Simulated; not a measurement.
# KNbO3 (P4mm): further runs on one cell

Aim: for KNbO3 (P4mm) in the cell below, make these runs: field gradients and densities at the nuclei; the cell as listed in the source, atoms relaxed; band edges over the zone; levels beside the band edges.

Program: an electronic-structure code. Level of theory: DFT PBE, scalar-relativistic, plane waves, PAW. These are calculated values, not measurements.

## Step 1: The structure to begin with

It takes space group P4mm (No. 99, tetragonal). The conventional cell has a = 3.993 Å, b = 3.993 Å, c = 4.224 Å, α = 90.00°, β = 90.00°, γ = 90.00°. Around K (site symmetry 4mm) lie 12 O at 2.80 to 3.01 Å. Nb (site symmetry 4mm) has 5 O at 1.83 to 2.01 Å as nearest neighbours. Around O (site symmetry 4mm) lie 1 Nb at 1.83 Å. O (site symmetry 2mm) is surrounded by 2 Nb at 2.01 Å and 2 K at 2.80 Å.

As a file:

```cif
data_structure
_symmetry_space_group_name_H-M 'P4mm'
_symmetry_Int_Tables_number 99
_cell_length_a 3.9926
_cell_length_b 3.9926
_cell_length_c 4.2240
_cell_angle_alpha 90.000
_cell_angle_beta 90.000
_cell_angle_gamma 90.000
_cell_volume 67.33
loop_
_atom_site_label
_atom_site_type_symbol
_atom_site_symmetry_multiplicity
_atom_site_Wyckoff_symbol
_atom_site_fract_x
_atom_site_fract_y
_atom_site_fract_z
_atom_site_occupancy
K1 K 1 a 0.00000 0.00000 0.00857 1
Nb1 Nb 1 b 0.50000 0.50000 0.49092 1
O1 O 1 b 0.50000 0.50000 0.05685 1
O2 O 2 c 0.50000 0.00000 0.54283 1
```

This cell comes from an earlier session at PBE: 13.466 Å³/atom at -0.01 GPa, on a 6×6×6 mesh.

## Step 2: Field gradients and densities at the nuclei

Input file input.yaml:

```yaml
crystal:
  lattice:
    - [3.992561802, 0.0, 0.0]
    - [0.0, 3.992561802, 0.0]
    - [0.0, 0.0, 4.2239749168]
  atoms:
    - { symbol: K, position: [0.0, 0.0, 0.0085653208] }
    - { symbol: Nb, position: [0.5, 0.5, 0.49092021] }
    - { symbol: O, position: [0.5, 0.5, 0.0568456374] }
    - { symbol: O, position: [0.5, 0.0, 0.5428344159] }
    - { symbol: O, position: [0.0, 0.5, 0.5428344159] }
basis:
  ecutwfc: 420
  ecutrho_ratio: 4
kpoints:
  mp_grid: { grid: [6, 6, 6] }
hamiltonian:
  xc: pbe
scf:
  occupations: { method: gaussian, width: 0.05 }
output:
  forces: true
  stress: true
  eigenvalues: true
  efg:
    contact_densities: true
    quadrupole_moments_barn: { K: 0.0603, O: -0.02558, Nb: -0.32 }
```

The run is started by

```sh
dft run input.yaml --threads 2 --pin off --max-ram 5120MiB --backend cpu --events-out ev --progress --plain --runs-dir out
```

Output:

```text
Warning: RAYON_NUM_THREADS=2 ignored (pool sized by the plan → 2); use --threads N
Nb: output.efg is read without spin–orbit coupling, which moves field gradients at and beside such atoms by some per cent and up to a factor of two; PAW files take it under magnetization.noncollinear and magnetization.spin_orbit
Engine: dft, aarch64-unknown-linux-gnu
Pseudopotentials: kind: paw
Pseudopotential: K, paw, valence charge 9, recommended cutoff 420 eV (normal), K.paw
Pseudopotential: Nb, paw, valence charge 13, recommended cutoff 420 eV (normal), Nb.paw
Pseudopotential: O, paw, valence charge 6, recommended cutoff 420 eV (normal), O.paw
Functional definition: PBE
  parameter kappa = 0.804
  parameter beta = 0.06672455060314922
  exchange = pbe_x(kappa = kappa, mu = beta*pi^2/3)
  correlation = pbe_c(beta = beta)
Crystal: 5 atoms, lattice volume = 67.332 Å³
Basis set: ecut = 420 eV, 1303 PW (Γ), exchange–correlation on 54×54×60 points (8 copies of the dense FFT grid, shifted against one another)
Bands: 25, of which v1, the nominal top of the filled ones, is band 20 counted from 1 (19 counted from 0)
Symmetry: 8 space group operations
Space group: P4mm (ITA 99), of the structure as read, at distance tolerance 4.1e-5 Å
k-points: 40 of 216 (time reversal used)
Non-local potential: K, projectors of the file, l = 0: 3, l = 1: 2, l = 2: 2
Non-local potential: Nb, projectors of the file, l = 0: 3, l = 1: 2, l = 2: 2, l = 3: 1
Non-local potential: O, projectors of the file, l = 0: 2, l = 1: 2, l = 2: 1
PAW form: soft (Blöchl's): semilocal exchange-correlation on the pseudo side does not see the compensation charge
PAW one-centre angular grid: K, 110 points (default); XC on 64 Gauss nodes
PAW one-centre angular grid: Nb, 590 points (default); XC on 64 Gauss nodes
PAW one-centre angular grid: O, 110 points (default); XC on 64 Gauss nodes
Initial density: superposition of atomic densities (neutral atoms: chi_scale 0, normalization atom), corrected by the library's trained network
Initial wavefunctions: pseudopotential atomic-orbital guess
Functional: x = pbe(κ = 0.804, μ = 0.2195149727645171), c = pbe(β = 0.06672455060314922)
SCF iter   1: F=—  HF=-7797.586074 eV  |F-HF|=—  |Δ(HF+E_count)|=         —  Δρ=1.68e-3  dr2=1.34e-3  ethr=1.77e-3  ⟨swp⟩=6.1  Hψ=4940  notcnv=0
preconditioner: auto → Resta (q_TF=auto, 2.501 Å⁻¹)  ε∞=5.1  [insulator: Δε(μ)=1.570 eV  Ē_g=12.265 eV  σ=0.050 eV  W_gap=1.00  n_scr=18 (ndim 8)  ℏωp=24.8 eV  f_vac=0.020  D(μ)=0.00/eV (n_scr^D=0)  ε∞_Penn≈5.1]
SCF iter   2: F=—  HF=-7797.586339 eV  |F-HF|=—  |Δ(HF+E_count)|=   2.65e-4  Δρ=8.71e-4  dr2=3.06e-4  ethr=3.35e-6  ⟨swp⟩=2.1  Hψ=1697  notcnv=0
SCF iter   3: F=—  HF=-7797.586412 eV  |F-HF|=—  |Δ(HF+E_count)|=   7.31e-5  Δρ=4.34e-4  dr2=5.36e-5  ethr=7.64e-7  ⟨swp⟩=2.0  Hψ=1309  notcnv=0
automatic band count: iteration 3 solves 24 bands in place of 25: the levels show a gap, and the empty bands left out lie too high to hold charge; the band table lists the bands solved (type scf.n_extra_bands for more)
SCF iter   4: F=—  HF=-7797.586829 eV  |F-HF|=—  |Δ(HF+E_count)|=   4.17e-4  Δρ=1.33e-4  dr2=9.03e-6  ethr=1.34e-7  ⟨swp⟩=2.9  Hψ=1903  notcnv=0
SCF iter   5: F=—  HF=-7797.586834 eV  |F-HF|=—  |Δ(HF+E_count)|=   4.83e-6  Δρ=5.30e-5  dr2=1.60e-6  ethr=2.26e-8  ⟨swp⟩=2.0  Hψ=1373  notcnv=0
SCF iter   6: F=—  HF=-7797.586834 eV  |F-HF|=—  |Δ(HF+E_count)|=   1.40e-8  Δρ=1.38e-5  dr2=1.50e-7  ethr=4.01e-9  ⟨swp⟩=2.0  Hψ=1431  notcnv=0
SCF iter   7: F=-7797.586834 eV  HF=-7797.586834 eV  |F-HF|=4.81e-9  |Δ(HF+E_count)|=   4.83e-8  Δρ=4.02e-6  dr2=1.39e-8  ethr=2.50e-10  ⟨swp⟩=4.0  Hψ=3171  notcnv=0
SCF 1 converged in 7 iterations: F = -7797.586834 eV  dr2 = 1.39e-8
SCF converged after 7 iterations
Free energy (F): -7797.586834 eV
Harris-Foulkes:  -7797.586834 eV  (|F-HF|=4.81e-9)
Internal energy: -7797.586834 eV  (E = F + TS)
E sigma→0 (E₀):  -7797.586834 eV
Fermi energy:    8.691771 eV
--- Per-component energies (eV) ---
  E_band       = -246.754392
  E_kinetic    = 1173.360758
  E_local      = -2471.153676  (includes V_loc(G=0)·N_el)
  E_nonlocal   = 270.811927
  E_hartree    = 841.405663
  E_xc         = -533.219827
  E_vxc        = -661.655257  (∫ρ·V_xc dr)
  E_paw        = -4327.352939  (= ΣΔE_a)
  E_vpaw       = -240.936850  (= ΣTr[D̂ρ^β])
  E_aug_tail   = 0.007327  (compensation charges beyond the density's cutoff)
  E_ewald      = -2751.446066
  E_smearing   = -0.000000  (= −TS)
  E_closure    = 0.000000  (closes the sum)
  Σ components = -7797.586834   (vs F -7797.586834, Δ=0.00e0)
--- Forces (eV/Å), atoms counted from 1 ---
  atom   1  K      0.00000000     0.00000000    -0.00008259
  atom   2  Nb     0.00000000     0.00000000    -0.00140201
  atom   3  O      0.00000000     0.00000000     0.00107209
  atom   4  O     -0.00000000    -0.00000000     0.00021001
  atom   5  O      0.00000000     0.00000000     0.00021001
  max |Σ_I F_I| component: 7.51e-6 eV/Å
--- Stress (GPa, compression-positive) ---
       -0.007324       0.000000       0.000000
        0.000000      -0.007324       0.000000
        0.000000       0.000000      -0.007393
  P = ⅓ Tr σ = -0.0073 GPa (-0.073 kbar)
--- PAW observables at the nuclei: V_zz in 10²¹ V/m², potentials from the cell's mean, atoms counted from 1 ---
  atom   1  K  V_zz =    +0.055277   η = 0.0000   by run symmetry: allowed   C_q = +0.0806 MHz
            electrostatic potential = -2069.641315 V   contact ρ = 34767.006690 e/Å³
  atom   2  Nb V_zz =    +8.346932   η = 0.0000   by run symmetry: allowed   C_q = -64.5849 MHz
            electrostatic potential = -6132.883847 V   contact ρ = 540932.412068 e/Å³
  atom   3  O  V_zz =    +1.041433   η = 0.0000   by run symmetry: allowed   C_q = -0.6441 MHz
            electrostatic potential = -624.049884 V   contact ρ = 2158.239331 e/Å³
  atom   4  O  V_zz =    +2.603342   η = 0.0112   by run symmetry: allowed   C_q = -1.6102 MHz
            electrostatic potential = -624.285756 V   contact ρ = 2157.296810 e/Å³
  atom   5  O  V_zz =    +2.603342   η = 0.0112   by run symmetry: allowed   C_q = -1.6102 MHz
            electrostatic potential = -624.285756 V   contact ρ = 2157.296810 e/Å³
--- Band table (eV; the first three rows and the last of 40) ---
  k-point 0: bands = ["-47.0317", "-23.2847", "-23.0873", "-23.0873", "-19.6802", "-9.2658", "-8.8433", "-8.7531", "-3.2266", "-3.1980", "-3.1980", "5.4848", "5.5670", "5.5670", "5.9574", "5.9574", "6.4427", "6.6035", "7.0109", "7.0109", "9.4894", "10.5434", "10.5434", "13.2887"]
  k-point 1: bands = ["-47.0315", "-23.3020", "-23.0868", "-23.0868", "-19.6761", "-9.2455", "-8.8401", "-8.6458", "-3.1936", "-3.1936", "-3.1924", "4.7884", "5.3710", "5.3710", "5.9517", "5.9517", "6.2765", "6.5197", "7.0284", "7.0284", "9.5084", "10.8901", "10.8901", "13.3673"]
  k-point 2: bands = ["-47.0310", "-23.3363", "-23.0856", "-23.0856", "-19.6678", "-9.2433", "-8.8336", "-8.3735", "-3.1848", "-3.1848", "-3.1229", "3.5975", "5.0638", "5.0638", "5.9075", "5.9075", "6.0002", "6.3621", "7.0466", "7.0466", "9.5470", "11.5934", "11.5934", "13.3812"]
  k-point 39: bands = ["-47.0266", "-23.3399", "-23.2119", "-23.2119", "-19.6376", "-8.1987", "-7.9515", "-7.9515", "-3.4216", "-3.4216", "-3.3669", "2.6697", "2.9875", "3.5052", "3.8944", "4.0937", "4.0937", "7.4972", "7.4972", "7.8940", "12.8421", "12.8421", "13.0103", "16.0356"]
```

Run time: 5.3 s. Hardware: 2 threads of Arm Neoverse V1, shared host; peak memory 0.41 GiB.

Result: volume 13.466 Å³/atom, pressure -0.01 GPa, gap on the mesh 1.60 eV.

```csv
site,Vzz (10²¹ V/m²),η,isotope,CQ (MHz)
K1,0.055,0.00,39K,0.08
Nb2,8.347,0.00,93Nb,-64.58
O3,1.041,0.00,17O,-0.64
O4,2.603,0.01,17O,-1.61
O5,2.603,0.01,17O,-1.61
```

(Continued in part 2 of 3.)
